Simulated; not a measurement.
# Trial structures of Al2Ru: starts and ends

These are results of DFT PBE, scalar-relativistic, plane waves, PAW, not measurements. All cells share a 420 eV cutoff and Γ-centred k meshes spaced at most about 0.3 Å⁻¹ (about 0.25 or finer for metals, 2π included). Collinear spin in cells that started with moments and kept them past the coarse steps, no spin elsewhere.

Each guess was relaxed in cell and atoms at zero pressure, within the symmetry of its start. All energies are static (0 K, no zero-point motion). Coordination counts all near atoms (those within 1.25 times the shortest distance at each site; a plus sign parts nearer from farther groups; a slash parts the counts of unlike sites).

```tsv
guess	made from	start group	V start (Å³/atom)	end group	V end (Å³/atom)	coordination at the end	gap on mesh (eV)	largest moment (μB)	E over the lowest end (meV/atom)
1	a Materials Project cell	Fddd	13.7	Fddd	14.0	Al 10+4, Ru 10+4	0.09	-	0
2	random cell	Cmmm	15.4	P4/mmm	17.0	Al 4+6, Ru 8+2	0	-	200
3	a Materials Project cell	I4/mmm	13.7	I4/mmm (MoSi2 (C11b))	14.0	Al 14, Ru 8+6	0	-	31
4	random cell	P6/mmm	17.8	?	?	?	?	?	?
```

Guess 4 as it starts:

```xyz
6
Lattice="3.9712 0.0000 0.0000 -1.9856 3.4392 0.0000 0.0000 0.0000 7.8066" Properties=species:S:1:pos:R:3 pbc="T T T"
Al    0.0000    0.0000    5.8379
Al    0.0000    0.0000    1.9686
Al    0.0000    2.2928    0.0000
Al    1.9856    1.1464    0.0000
Ru    0.0000    0.0000    3.9033
Ru    0.0000    0.0000    0.0000
```

Question: Predict the end of this guess and its energy over the lowest end.

Answer: It ends in space group P6/mmm (No. 191), with a = 4.378 Å, c = 9.520 Å, 26.3 Å³/atom and no gap, with moments up to 1.5 μB. It lies 1.38 eV/atom over the lowest end, above guess 2 and so the highest of the set. Counting all near atoms, this end has Al 2/6, Ru 2/8 and the lowest (guess 1) has Al 10+4, Ru 10+4.

```
Al Ru
1.0
     4.37763    0.00000    0.00000
    -2.18882    3.79114    0.00000
     0.00000    0.00000    9.51961
Al Ru
4 2
Direct
  0.00000 0.00000 0.74985
  0.00000 0.00000 0.25015
  0.33333 0.66667 0.00000
  0.66667 0.33333 0.00000
  0.00000 0.00000 0.50000
  0.00000 0.00000 0.00000
```

Formation energies are uncorrected and refer to the elements' standard structures at the same level.

Question: Is the lowest end bound against the elements?

Answer: Yes: its formation energy is −0.692 eV/atom. It lies below the elements, which doesn't yet make it stable against other compounds or structures.

Kohn–Sham gaps at this level usually fall short of measured ones. The zero gap of I4/mmm may come from the functional, which often closes small gaps, or the cell may be a true semimetal. Another magnetic order may lie lower. Cells relaxed within their symmetry can be saddle points. Some structure types and database cells were kept out of the candidates from the start, so a known form may be missing.

The energies follow packing: the two dense ends lie lowest, and the cost rises as the cell opens to 17.0 and then 26.3 Å³/atom. Volume can't separate the Fddd and MoSi2-type ends, which stack similar near-hexagonal layers differently; this shared motif may help explain their small spacing of 31 meV/atom. The narrow gap in Fddd fits the known hybridisation between Ru d and Al sp states, which at this electron count can fill the bonding states and leave a pseudogap or small gap.

Guess 4 starts with very short Al–Ru contacts along c and within its flat layers. Its symmetry forbids buckling, so the strain can be relieved only by swelling, which leaves linear Al–Ru–Al pillars between the layers and half the Ru with just two near neighbours. The moments probably reflect narrow d states on this poorly bonded Ru. Its excess of 1.38 eV/atom outweighs the binding of the lowest end, so this form is unbound against the elements, whereas guesses 2 and 3 remain bound.

Timing: 4 of the runs behind this (PBE cell relaxation; inputs of 3 to 6 atoms) needed 44 s to 2.7 min of wall time each, on one thread of Intel Xeon Platinum 8259CL (Skylake/Cascade Lake). Launch command: `dft run input.yaml --threads 1 --pin off --max-ram 2560MiB --backend cpu --events-out ev --progress --plain --runs-dir out`. The hosts were shared with other jobs. The program was a development build.
